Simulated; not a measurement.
# MnAu2 under changes of volume

One of the cells (16.196 Å³/atom); the others are scaled copies at fixed shape and fractional positions:

```xyz
3
Lattice="-1.6815 1.6815 4.2960 1.6815 -1.6815 4.2960 1.6815 1.6815 -4.2960" Properties=species:S:1:pos:R:3 pbc="T T T"
Au    0.0000    0.0000    5.5848
Au    0.0000    0.0000    3.0072
Mn    0.0000    0.0000    0.0000
```

```yaml
Program: an electronic-structure code
Functional: PBE
Potentials_or_basis: built-in PAW
Cutoff: "420 eV (not typed: the program's choice for these potentials)"
k_mesh: 11 × 11 × 11
Occupations: fermi-dirac, width 0.05 eV
Spin: collinear spin, ferromagnetic start
Starting_moments: "[0.0, 0.0, 4.0] μB"
```

```tsv
volume (Å³/atom)	energy over the lowest point (meV/atom)	pressure (GPa)	moment (μB per cell)	largest force (eV/Å)
15.224	117.69	21.2	3.89	2.758
15.548	79.66	16.6	3.93	2.525
15.872	50.22	12.6	3.97	2.310
16.196	28.36	9.1	4.01	2.111
16.520	?	?	?	?
16.843	3.90	3.2	4.07	1.756
17.167	0.00	0.7	4.10	1.596
```

What does the run at 16.520 Å³/atom give?

Energy over the lowest point 13.16 meV/atom; pressure 6.0 GPa; moment 4.04 μB per cell; largest force 1.927 eV/Å.

Worked out: A Birch-Murnaghan fit of order 3 (a polynomial in V^(-2/3)) to the other rows has its minimum at 17.27 Å³/atom, just outside them, with B0 = V·E''(V) = 119 GPa and B' = 5.3 at fixed shape and positions, which overstates the stiffness. It gives 13.14 meV/atom at 16.520 Å³/atom, against the run's 13.16, and -dE/dV = 6.0 GPa, against 6.0. A parabola through the other rows of the moment, of slope 0.0992 μB per Å³/atom there, gives 4.04 μB, against the run's 4.04.

Energies are extrapolated to zero smearing.

Caveats: forces of over 1 eV/Å show positions far from the minimum, so gaps and moduli don't describe the material at rest.

Cost: 7 timed runs behind this (PBE single point; inputs of 3 atoms) took 19 to 24 s of wall time each (median 21 s), on 2 threads of Intel Xeon at 2.7 GHz. Launch command: `dft run input.yaml --threads 2 --pin off --max-ram 5120MiB --backend cpu --events-out ev --progress --plain --runs-dir out`. The hosts were shared, so the times are rough. The program was a development build.
